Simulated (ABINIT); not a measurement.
Crystal: ScS.

```
Sc S
1.0
     0.00000    2.58300    2.58300
     2.58300    0.00000    2.58300
     2.58300    2.58300    0.00000
Sc S
1 1
Direct
  0.50000 0.50000 0.50000
  0.00000 0.00000 0.00000
```

Base run:

* Program: ABINIT 10.8.3 (patched build)
* Functional: PBE
* Potentials or basis: JTH PAW PBE v2.0
* Cutoff: 544 eV
* k mesh: 9 × 9 × 9
* Occupations: fermi-dirac, width 0.05 eV
* Spin: no spin polarisation

Its results: band gap on the k mesh none (metal or under the smearing width); pressure 3.0 GPa.

Question: The run is repeated on the same cell with these changes: functional from PBE to BLYP. What comes out?

Answer: Band gap on the k mesh none (metal or under the smearing width); pressure 8.4 GPa.

BLYP binds less tightly than PBE, so the same cell stands under more pressure.

Caveats: the PAW data sets were made with another functional, which shifts forces and pressure a little (some runs).

Wall time of the runs with 2 atoms in the input: PBE single point, 20 s on one thread of Intel Xeon Platinum 8559C (Emerald Rapids); BLYP band structure, 72 s on one thread of Arm Neoverse V2. This isn't a like-for-like benchmark. The hosts were shared with other jobs, which can slow a run.
